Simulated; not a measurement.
## MnGa4: iterations to self-consistency

Method: DFT PBEsol, scalar-relativistic, plane waves, PAW.

```yaml
crystal:
  lattice:
    - [-2.77186, 2.77186, 2.77186]
    - [2.77186, -2.77186, 2.77186]
    - [2.77186, 2.77186, -2.77186]
  atoms:
    - { symbol: Mn, position: [0.00000, 0.00000, 0.00000] }
    - { symbol: Ga, position: [0.00000, 0.00000, 0.50000] }
    - { symbol: Ga, position: [0.00000, 0.50000, 0.00000] }
    - { symbol: Ga, position: [0.50000, 0.00000, 0.00000] }
    - { symbol: Ga, position: [0.50000, 0.50000, 0.50000] }
```

```json
{
 "plane-wave cutoff": "420 eV",
 "Γ-centred k-mesh": "10×10×10",
 "occupation rule": "Gaussian smearing, 0.1 eV",
 "list of starting moments (μB, in atom order)": "0.65 0 0 0 0",
 "check for lower electronic states after the SCF": "off"
}
```

Each run starts from superposed atomic densities and uses the program's default quasi-Newton mixer with a history of 8, at most 120 iterations and the default threshold on the density residual; only the mixing preconditioner differs.

Problem. Order these values of the mixing preconditioner from fewest iterations to most.
A. none
B. kerker
C. ldos
D. local-kerker

Solution. C (16 iterations), D (17 iterations), B (19 iterations), A (20 iterations).

| mixing preconditioner | iterations | converged | density residual (eV) at iterations 1, 3, 5 |
| --- | --- | --- | --- |
| none | 20 | yes | 42 2.7 1.8 |
| kerker | 19 | yes | 42 3.5 0.087 |
| ldos | 16 | yes | 42 0.52 0.15 |
| local-kerker | 17 | yes | 42 2 0.04 |

Cost: 4 timed runs behind this (PBEsol single point; inputs of 5 atoms) took 75 to 97 s of wall time each, on one thread of Arm Neoverse N1. Launch command: `dft run input.yaml --threads 1 --pin off --max-ram 2560MiB --backend cpu --events-out ev --progress --plain --runs-dir out`. The hosts were shared, so the times are rough. The program was a development build.
